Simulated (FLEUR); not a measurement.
# SnSb (Stistaite) (R-3m) in FLEUR: a series of runs

One crystal, SnSb (Stistaite), is run at these levels: AM05; tasks: band structure, equation of state.

All numbers are computed with FLEUR MaX-R8.1 (later development tree); they aren't measurements. Logs are shortened: lines on timing, memory, paths and dates and some standing lists are left out, and cuts for length are marked.

### 1 The crystal as given

The structure is trigonal, space group R-3m (No. 166). Conventional cell: a = 4.307 Å, b = 4.307 Å, c = 10.721 Å, α = 90.00°, β = 90.00°, γ = 120.00°. Sb (site symmetry -3m) is surrounded by 6 Sn at 3.06 Å. Sn (site symmetry -3m) has 6 Sb at 3.06 Å as nearest neighbours.

### 2 Band structure, AM05

File inp.xml:

```xml
<?xml version="1.0" encoding="UTF-8" standalone="no"?>
<fleurInput fleurInputVersion="0.39">
   <comment>
      SnSb                                                                                                
   </comment>
   <calculationSetup>
      <cutoffs Kmax="4.1" Gmax="12.7" GmaxXC="12.7" numbands="0"/>
      <scfLoop itmax="60" minDistance="0.00001" maxIterBroyd="15" imix="Anderson" alpha="0.05" precondParam="0.0" spinf="2.0" sdNocoIR="T"/>
      <coreElectrons ctail="T" frcor="F" kcrel="0" coretail_lmax="0"/>
      <xcFunctional name="LibXC" relativisticCorrections="F">
         <LibXCName exchange="gga_x_am05" correlation="gga_c_am05"/>
      </xcFunctional>
      <magnetism jspins="1"/>
      <soc l_soc="F" theta="0.0" phi="0.0" spav="F"/>
      <expertModes spex="0" secvar="F"/>
      <geometryOptimization l_f="F" forcealpha="1.0" forcemix="BFGS" epsdisp="0.00001" epsforce="0.00001"/>
      <ldaU l_linMix="F" mixParam="0.05" spinf="1.0"/>
   </calculationSetup>
   <cell>
      <bzIntegration valenceElectrons="43.0" mode="hist" fermiSmearingEnergy="0.00183747">
         <kPointListSelection listName="default-1"/>
         <!-- k-points included here -->
         <xi:include xmlns:xi="http://www.w3.org/2001/XInclude" href="kpts.xml"> </xi:include>
      </bzIntegration>
      <!-- symmetry operations included here -->
      <xi:include xmlns:xi="http://www.w3.org/2001/XInclude" href="sym.xml"> </xi:include>
      <bulkLattice scale="1.0">
         <bravaisMatrix>
[... 34 lines left out ...]
         <lo type="SCLO" l="0" n="4" eDeriv="0"/>
         <lo type="SCLO" l="1" n="4" eDeriv="0"/>
         <lo type="SCLO" l="1" n="4" eDeriv="1"/>
         <lo type="SCLO" l="2" n="4" eDeriv="2"/>
         <lo type="SCLO" l="3" n="4" eDeriv="2"/>
      </species>
   </atomSpecies>
   <atomGroups>
      <atomGroup species="Antimony (Sb)">
         <relPos label="                   1">1.000/2.000 1.000/2.000 1.000/2.000</relPos>
         <force calculate="T" relaxXYZ="TTT"/>
      </atomGroup>
      <atomGroup species="Tin (Sn)">
         <relPos label="                   2">.0000000000 .0000000000 .0000000000</relPos>
         <force calculate="T" relaxXYZ="TTT"/>
      </atomGroup>
   </atomGroups>
   <output dos="F" band="F" slice="F">
      <checks vchk="F" cdinf="F"/>
      <bandDOS minEnergy="-.5*Htr" maxEnergy="0.5*Htr" sigma="0.015" storeEVData="T"/>
      <vacuumDOS vacdos="F" integ="F" star="F" nstars="0" locx1="0.0" locy1="0.0" locx2="0.0" locy2="0.0" nstm="0" tworkf="0.0"/>
      <unfoldingBand unfoldBand="F" supercellX="1" supercellY="1" supercellZ="1"/>
      <plotting iplot="0" polar="F">
         <plot TwoD="T" vec1="  1.0  0.0  0.0" vec2="  0.0  1.0  0.0" vec3="  0.0  0.0  1.0" zero="  0.0  0.0  0.0" file="plot"/>
      </plotting>
      <chargeDensitySlicing numkpt="0" minEigenval="0.0" maxEigenval="0.0" nnne="0" pallst="F"/>
      <specialOutput eonly="F"/>
      <moessbauerParams electricFieldGradient="T" isomerShift="T" coreHyperfine="T" valenceHyperfine="T"/>
      <magneticCircularDichroism mcd="F" energyLo="-10.0" energyUp="0.0"/>
   </output>
  <!-- We include the file relax.xml here to enable relaxations (see documentation) -->
  <xi:include xmlns:xi="http://www.w3.org/2001/XInclude" href="relax.xml"> <xi:fallback/> </xi:include>
</fleurInput>
```

File crystal.txt:

```
SnSb
&input cartesian=F /
2.1534146819  1.2432745463  3.5737473948
-2.1534146819  1.2432745463  3.5737473948
0.0000000000  -2.4865490925  3.5737473948
1.8897261246
1.0 1.0 1.0

2
51 0.5000000000  0.5000000000  0.5000000000
50 0.0000000000  0.0000000000  0.0000000000

&kpt div1=8 div2=8 div3=8 gamma=T /
```

File inp.xml (bands):

```
<?xml version="1.0" encoding="UTF-8" standalone="no"?>
<fleurInput fleurInputVersion="0.39">
   <comment>
      SnSb                                                                                                
   </comment>
   <calculationSetup>
      <cutoffs Kmax="4.1" Gmax="12.7" GmaxXC="12.7" numbands="0"/>
      <scfLoop itmax="60" minDistance="0.00001" maxIterBroyd="15" imix="Anderson" alpha="0.05" precondParam="0.0" spinf="2.0" sdNocoIR="T"/>
      <coreElectrons ctail="T" frcor="F" kcrel="0" coretail_lmax="0"/>
      <xcFunctional name="LibXC" relativisticCorrections="F">
         <LibXCName exchange="gga_x_am05" correlation="gga_c_am05"/>
      </xcFunctional>
      <magnetism jspins="1"/>
      <soc l_soc="F" theta="0.0" phi="0.0" spav="F"/>
      <expertModes spex="0" secvar="F"/>
      <geometryOptimization l_f="F" forcealpha="1.0" forcemix="BFGS" epsdisp="0.00001" epsforce="0.00001"/>
      <ldaU l_linMix="F" mixParam="0.05" spinf="1.0"/>
   </calculationSetup>
   <cell>
      <bzIntegration valenceElectrons="43.0" mode="hist" fermiSmearingEnergy="0.00183747">
         <kPointListSelection listName="path-1"/>
         <!-- k-points included here -->
         <xi:include xmlns:xi="http://www.w3.org/2001/XInclude" href="kpts.xml"> </xi:include>
      </bzIntegration>
      <!-- symmetry operations included here -->
      <xi:include xmlns:xi="http://www.w3.org/2001/XInclude" href="sym.xml"> </xi:include>
      <bulkLattice scale="1.0">
         <bravaisMatrix>
[... 34 lines left out ...]
         <lo type="SCLO" l="0" n="4" eDeriv="0"/>
         <lo type="SCLO" l="1" n="4" eDeriv="0"/>
         <lo type="SCLO" l="1" n="4" eDeriv="1"/>
         <lo type="SCLO" l="2" n="4" eDeriv="2"/>
         <lo type="SCLO" l="3" n="4" eDeriv="2"/>
      </species>
   </atomSpecies>
   <atomGroups>
      <atomGroup species="Antimony (Sb)">
         <relPos label="                   1">1.000/2.000 1.000/2.000 1.000/2.000</relPos>
         <force calculate="T" relaxXYZ="TTT"/>
      </atomGroup>
      <atomGroup species="Tin (Sn)">
         <relPos label="                   2">.0000000000 .0000000000 .0000000000</relPos>
         <force calculate="T" relaxXYZ="TTT"/>
      </atomGroup>
   </atomGroups>
   <output dos="F" band="T" slice="F">
      <checks vchk="F" cdinf="F"/>
      <bandDOS minEnergy="-.5*Htr" maxEnergy="0.5*Htr" sigma="0.015" storeEVData="T"/>
      <vacuumDOS vacdos="F" integ="F" star="F" nstars="0" locx1="0.0" locy1="0.0" locx2="0.0" locy2="0.0" nstm="0" tworkf="0.0"/>
      <unfoldingBand unfoldBand="F" supercellX="1" supercellY="1" supercellZ="1"/>
      <plotting iplot="0" polar="F">
         <plot TwoD="T" vec1="  1.0  0.0  0.0" vec2="  0.0  1.0  0.0" vec3="  0.0  0.0  1.0" zero="  0.0  0.0  0.0" file="plot"/>
      </plotting>
      <chargeDensitySlicing numkpt="0" minEigenval="0.0" maxEigenval="0.0" nnne="0" pallst="F"/>
      <specialOutput eonly="F"/>
      <moessbauerParams electricFieldGradient="T" isomerShift="T" coreHyperfine="T" valenceHyperfine="T"/>
      <magneticCircularDichroism mcd="F" energyLo="-10.0" energyUp="0.0"/>
   </output>
  <!-- We include the file relax.xml here to enable relaxations (see documentation) -->
  <xi:include xmlns:xi="http://www.w3.org/2001/XInclude" href="relax.xml"> <xi:fallback/> </xi:include>
</fleurInput>
```

Potentials or basis: all-electron, FLAPW.

Command:

```sh
inpgen -f crystal.txt -profile fastHighL
# inp.xml edited to the form shown
fleur_MPI
fleur_MPI   # second run, on inp.xml (bands)
```

The log of the run:

```text
Welcome to FLEUR        (www.flapw.de)
      MaX-Release 8.1          (www.max-centre.eu)
 func_ids         135         120         135         120
The functional 'Armiento & Mattsson 05' is an exchange functional, it belongs to the 'GGA' family and is defined in the reference(s):
[1] R. Armiento and A. E. Mattsson.,  Phys. Rev. B 72, 085108 (2005)
[2] A. E. Mattsson, R. Armiento, J. Paier, G. Kresse, J. M. Wills, and T. R. Mattsson.,  J. Chem. Phys. 128, 084714 (2008)
The functional 'Armiento & Mattsson 05' is a correlation functional, it belongs to the 'GGA' family and is defined in the reference(s):
[1] R. Armiento and A. E. Mattsson.,  Phys. Rev. B 72, 085108 (2005)
[2] A. E. Mattsson, R. Armiento, J. Paier, G. Kresse, J. M. Wills, and T. R. Mattsson.,  J. Chem. Phys. 128, 084714 (2008)
 Using same functional for VXC and EXC

 ========== k-point set info ==========
 Selected k-point list: default-1
 k-point list type: mesh
 8 x 8 x 8
 Number of k points: 65

 ------------Calculation Setup---------------------------
 Number of MPI-tasks      :            1
 Number of PE/node        :            1
 Number of OMP-threads    :            1
 Most efficient MPI parallelization for:
           1           5          13          65
 Additional eigenvalue parallelization possible
 Number of basis functions:          547
 Approximate size of matrices (H+S) per k-point:         0.004 GB
 --------------------------------------------------------
 Iteration:     1   Distance:       5.41181242 me/bohr^3
 Iteration:     2   Distance:       5.08433367 me/bohr^3
 Iteration:     3   Distance:       1.78700995 me/bohr^3
 Iteration:     4   Distance:       0.42846710 me/bohr^3
 Iteration:     5   Distance:       0.36371565 me/bohr^3
 Iteration:     6   Distance:       0.07608560 me/bohr^3
 Iteration:     7   Distance:       0.01692466 me/bohr^3
 Iteration:     8   Distance:       0.01200362 me/bohr^3
 Iteration:     9   Distance:       0.00227670 me/bohr^3
 Iteration:    10   Distance:       0.00188012 me/bohr^3
 Iteration:    11   Distance:       0.00029736 me/bohr^3
 Iteration:    12   Distance:       0.00004615 me/bohr^3
 Iteration:    13   Distance:       0.00004297 me/bohr^3
 Iteration:    14   Distance:       0.00000446 me/bohr^3

 ********************************************************************
 Run finished successfully
 Stop message:
   all done
 ********************************************************************
```

It took 90 s on 1 thread of Intel Xeon 6975P-C (Granite Rapids), shared host; peak memory 0.09 GiB.

What came out:

```yaml
Free_energy: -344287.1060 eV
Band_gap_along_the_path: none (metal or under the smearing width)
Valence_electrons_inside_the_program's_atomic_spheres: Sb 19.16; Sn 20.23 (radii Sb 2.66, Sn 2.66 bohr)
```

Levels at the corners of the path, in eV from the Fermi level:
| point | band 19 | band 20 | band 21 | band 22 | band 23 | band 24 |
| --- | --- | --- | --- | --- | --- | --- |
| Γ | -2.35 | -0.85 | -0.65 | -0.65 | 4.63 | 4.63 |
| L | -7.99 | -0.17 | -0.10 | 0.90 | 1.00 | 1.27 |
| B1 | -6.91 | -4.21 | -4.21 | 1.05 | 1.82 | 5.72 |
| B | -6.91 | -4.21 | -4.21 | 1.05 | 1.82 | 5.72 |
| Z | -8.06 | -0.04 | -0.04 | 1.07 | 1.07 | 1.41 |
| Γ | -2.35 | -0.85 | -0.65 | -0.65 | 4.63 | 4.63 |
| X | -6.94 | -4.62 | -2.29 | -1.63 | 4.53 | 4.56 |
| Q | -6.94 | -4.62 | -2.29 | -1.63 | 4.53 | 4.56 |
| F | -5.47 | -5.10 | -2.90 | -2.77 | 2.57 | 6.88 |
| P1 | -6.95 | -4.64 | -2.19 | -1.62 | 4.35 | 4.65 |
| Z | -8.06 | -0.04 | -0.04 | 1.07 | 1.07 | 1.41 |
| L | -7.99 | -0.17 | -0.10 | 0.90 | 1.00 | 1.27 |
| P | -6.95 | -4.64 | -2.19 | -1.62 | 4.35 | 4.65 |

Core levels (eV from the Fermi level):
```tsv
atom	levels
1 Sb	1s1/2 -30248.4, 2s1/2 -4598.6, 2p1/2 -4303.2, 2p3/2 -4051.8, 3s1/2 -897.4, 3p1/2 -776.6, 3p3/2 -730.2, 4s1/2 -143.7, 3d3/2 -516.5, 3d5/2 -506.9
2 Sn	1s1/2 -28959.4, 2s1/2 -4367.7, 2p1/2 -4080.8, 2p3/2 -3850.6, 3s1/2 -838.8, 3p1/2 -722.2, 3p3/2 -680.2, 3d3/2 -473.8, 3d5/2 -465.1
```

Caveat: spin-orbit coupling is left out, which moves the levels of the heavy elements.

### 3 Equation of state, AM05, 26.98 Å³/atom (volume scaled by 0.94)

Changes to inp.xml since step 2:

```diff
@@ -26,3 +26,3 @@
       <xi:include xmlns:xi="http://www.w3.org/2001/XInclude" href="sym.xml"> </xi:include>
-      <bulkLattice scale="1.0">
+      <bulkLattice scale="0.9795861087">
          <bravaisMatrix>
@@ -36,3 +36,3 @@
       <species name="Antimony (Sb)" element="Sb" atomicNumber="51">
-         <mtSphere radius="2.66" gridPoints="879" logIncrement="0.015"/>
+         <mtSphere radius="2.6" gridPoints="879" logIncrement="0.015"/>
          <atomicCutoffs lmax="11" lnonsphr="8"/>
@@ -53,3 +53,3 @@
       <species name="Tin (Sn)" element="Sn" atomicNumber="50">
-         <mtSphere radius="2.66" gridPoints="879" logIncrement="0.015"/>
+         <mtSphere radius="2.6" gridPoints="879" logIncrement="0.015"/>
          <atomicCutoffs lmax="11" lnonsphr="8"/>
```

Potentials or basis: all-electron, FLAPW.

Command:

```sh
inpgen -f crystal.txt -profile fastHighL
# inp.xml edited to the form shown
fleur_MPI
```

The log of the run:

```text
Welcome to FLEUR        (www.flapw.de)
      MaX-Release 8.1          (www.max-centre.eu)
 func_ids         135         120         135         120
The functional 'Armiento & Mattsson 05' is an exchange functional, it belongs to the 'GGA' family and is defined in the reference(s):
[1] R. Armiento and A. E. Mattsson.,  Phys. Rev. B 72, 085108 (2005)
[2] A. E. Mattsson, R. Armiento, J. Paier, G. Kresse, J. M. Wills, and T. R. Mattsson.,  J. Chem. Phys. 128, 084714 (2008)
The functional 'Armiento & Mattsson 05' is a correlation functional, it belongs to the 'GGA' family and is defined in the reference(s):
[1] R. Armiento and A. E. Mattsson.,  Phys. Rev. B 72, 085108 (2005)
[2] A. E. Mattsson, R. Armiento, J. Paier, G. Kresse, J. M. Wills, and T. R. Mattsson.,  J. Chem. Phys. 128, 084714 (2008)
 Using same functional for VXC and EXC

 ========== k-point set info ==========
 Selected k-point list: default-1
 k-point list type: mesh
 8 x 8 x 8
 Number of k points: 65

 ------------Calculation Setup---------------------------
 Number of MPI-tasks      :            1
 Number of PE/node        :            1
 Number of OMP-threads    :            1
 Most efficient MPI parallelization for:
           1           5          13          65
 Additional eigenvalue parallelization possible
 Number of basis functions:          528
 Approximate size of matrices (H+S) per k-point:         0.004 GB
 --------------------------------------------------------
 Iteration:     1   Distance:       5.55907846 me/bohr^3
 Iteration:     2   Distance:       5.22414274 me/bohr^3
 Iteration:     3   Distance:       1.82978480 me/bohr^3
 Iteration:     4   Distance:       0.42261388 me/bohr^3
 Iteration:     5   Distance:       0.34783228 me/bohr^3
 Iteration:     6   Distance:       0.07213066 me/bohr^3
 Iteration:     7   Distance:       0.05178160 me/bohr^3
 Iteration:     8   Distance:       0.01163615 me/bohr^3
 Iteration:     9   Distance:       0.00241508 me/bohr^3
 Iteration:    10   Distance:       0.00212658 me/bohr^3
 Iteration:    11   Distance:       0.00028020 me/bohr^3
 Iteration:    12   Distance:       0.00005988 me/bohr^3
 Iteration:    13   Distance:       0.00003739 me/bohr^3
 Iteration:    14   Distance:       0.00000316 me/bohr^3

 ********************************************************************
 Run finished successfully
 Stop message:
   all done
 ********************************************************************
```

Run time: 70 s. Hardware: 1 thread of Intel Xeon 6975P-C (Granite Rapids), shared host; peak memory 0.09 GiB.

Results:

* Free energy: -344287.0869 eV
* Band gap on the k mesh: none (metal or under the smearing width)
* Valence electrons inside the program's atomic spheres: Sb 19.05; Sn 20.15 (radii Sb 2.6, Sn 2.6 bohr)

### 4 Equation of state, AM05, 27.56 Å³/atom (volume scaled by 0.96)

Changes to inp.xml since step 3:

```diff
@@ -26,3 +26,3 @@
       <xi:include xmlns:xi="http://www.w3.org/2001/XInclude" href="sym.xml"> </xi:include>
-      <bulkLattice scale="0.9795861087">
+      <bulkLattice scale="0.9864848297">
          <bravaisMatrix>
```

Command:

```sh
inpgen -f crystal.txt -profile fastHighL
# inp.xml edited to the form shown
fleur_MPI
```

It took 70 s on 1 thread of Intel Xeon 6975P-C (Granite Rapids), shared host; peak memory 0.09 GiB.

It converged, with:

| Property | Result |
| --- | --- |
| Free energy | -344287.1021 eV |
| Band gap on the k mesh | none (metal or under the smearing width) |
| Valence electrons inside the program's atomic spheres | Sb 19.03; Sn 20.13 (radii Sb 2.6, Sn 2.6 bohr) |

### 5 Equation of state, AM05, 28.70 Å³/atom

Changes to inp.xml since step 4:

```diff
@@ -26,3 +26,3 @@
       <xi:include xmlns:xi="http://www.w3.org/2001/XInclude" href="sym.xml"> </xi:include>
-      <bulkLattice scale="0.9864848297">
+      <bulkLattice scale="1.0000000000">
          <bravaisMatrix>
```

Command:

```sh
inpgen -f crystal.txt -profile fastHighL
# inp.xml edited to the form shown
fleur_MPI
```

It took 84 s on 1 thread of Intel Xeon 6975P-C (Granite Rapids), shared host; peak memory 0.09 GiB.

The run converged. Its results:

```yaml
Free_energy: -344287.1049 eV
Band_gap_on_the_k_mesh: none (metal or under the smearing width)
Valence_electrons_inside_the_program's_atomic_spheres: Sb 19.00; Sn 20.09 (radii Sb 2.6, Sn 2.6 bohr)
```

### 6 Equation of state, AM05, 29.85 Å³/atom (volume scaled by 1.04)

Changes to inp.xml since step 5:

```diff
@@ -26,3 +26,3 @@
       <xi:include xmlns:xi="http://www.w3.org/2001/XInclude" href="sym.xml"> </xi:include>
-      <bulkLattice scale="1.0000000000">
+      <bulkLattice scale="1.0131594038">
          <bravaisMatrix>
```

Potentials or basis: all-electron, FLAPW.

Command:

```sh
inpgen -f crystal.txt -profile fastHighL
# inp.xml edited to the form shown
fleur_MPI
```

Wall time 83 s (1 thread of Intel Xeon 6975P-C (Granite Rapids), shared host); peak memory 0.09 GiB.

The run converged. Its results:

- Free energy: -344287.0776 eV
- Band gap on the k mesh: none (metal or under the smearing width)
- Valence electrons inside the program's atomic spheres: Sb 18.97; Sn 20.05 (radii Sb 2.6, Sn 2.6 bohr)

### 7 Equation of state, AM05, 30.43 Å³/atom (volume scaled by 1.06)

Changes to inp.xml since step 6:

```diff
@@ -26,3 +26,3 @@
       <xi:include xmlns:xi="http://www.w3.org/2001/XInclude" href="sym.xml"> </xi:include>
-      <bulkLattice scale="1.0131594038">
+      <bulkLattice scale="1.0196128224">
          <bravaisMatrix>
```

Command:

```sh
inpgen -f crystal.txt -profile fastHighL
# inp.xml edited to the form shown
fleur_MPI
```

It took 89 s on 1 thread of Intel Xeon 6975P-C (Granite Rapids), shared host; peak memory 0.09 GiB.

The run converged. Its results:

| Quantity | Value |
| --- | --- |
| Free energy | -344287.0556 eV |
| Band gap on the k mesh | none (metal or under the smearing width) |
| Valence electrons inside the program's atomic spheres | Sb 18.95; Sn 20.04 (radii Sb 2.6, Sn 2.6 bohr) |

### 8 Equation of state, AM05

This step only gathers the single runs of the series.

Results:

```yaml
Equilibrium_volume: 28.20 Å³/atom
Bulk_modulus_at_fixed_shape_and_positions: 57 GPa
Pressure_derivative_of_the_bulk_modulus: "5.9 (rough: it moves with the points fitted)"
```

Energy against volume, from the lowest point:
| volume (Å³/atom) | energy (meV/atom) |
| --- | --- |
| 26.982 | 8.99 |
| 27.556 | 1.40 |
| 28.704 | 0.00 |
| 29.852 | 13.63 |
| 30.426 | 24.66 |

Caveat: the cell was scaled at fixed shape and fractional positions, which overstates the stiffness of a crystal with free parameters, most of all of layers and chains. Spin-orbit coupling is left out, which matters for the levels of Sb.
